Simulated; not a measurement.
# ScRu: one input, then a changed one

Structure from Materials Project entry mp-30867 (possibly hypothetical), not relaxed further.

First run: DFT, LDA, PAW with the program's default frozen-core files, scalar-relativistic.

Command: `dft run input.yaml --threads 1 --pin off --max-ram 2048MiB --backend cpu --events-out ev --progress --plain --runs-dir out` The run took 3.8 s on 1 thread of Arm Neoverse V2, with other jobs on the host.

```yaml
crystal:
  lattice:
    - [3.1985335, 0.0, 0.0]
    - [0.0, 3.1985335, 0.0]
    - [0.0, 0.0, 3.1985335]
  atoms:
    - { symbol: Sc, position: [0.5, 0.5, 0.5] }
    - { symbol: Ru, position: [0.0, 0.0, 0.0] }
kpoints:
  mp_grid: { grid: [10, 10, 10] }
scf:
  occupations: { method: fermi_dirac, width: 0.08 }
hamiltonian:
  xc: lda
  pseudopotentials: { kind: paw }
output:
  forces: true
  stress: true
  eigenvalues: true
  efg: { contact_densities: true }
  write_density: true
  write_potential: true
  elf: true
  volumetric_format: npy
basis:
  ecutwfc: 500
```

Result: converged; pressure -8.94 GPa; 6 SCF iterations.

Spin polarisation is left out, and whether a magnetic state lies lower isn't shown here.

The input is then changed:

```diff
@@ -11,7 +11,9 @@
 scf:
   occupations: { method: fermi_dirac, width: 0.08 }
+  lower_state_search: light
+  algorithm: direct_min
 hamiltonian:
   xc: lda
-  pseudopotentials: { kind: paw }
+  pseudopotentials: { kind: nc }
 output:
   forces: true
@@ -19,8 +21,4 @@
   eigenvalues: true
   efg: { contact_densities: true }
-  write_density: true
-  write_potential: true
-  elf: true
-  volumetric_format: npy
 basis:
   ecutwfc: 500
```

Question: Predict the outcome of the changed run.

Answer: It was refused before any iteration. The program says:
```
Error: output.efg without hamiltonian.pseudopotentials.kind: paw|paw_fr|all_electron or hamiltonian.pseudopotentials.kind: all_electron — the all-electron EFG reconstruction needs the PAW one-centre densities; drop the efg request, or set kind: paw (paw_fr under spin-orbit coupling) (under a functional that reads the kinetic-energy density, kind: paw is refused in some combinations and carries risks of its own in the rest: see hamiltonian.xc for the refusals and hamiltonian.pseudopotentials.kind for the risks, both in the input reference; kind: paw is refused beside gw.static_remainder)
```
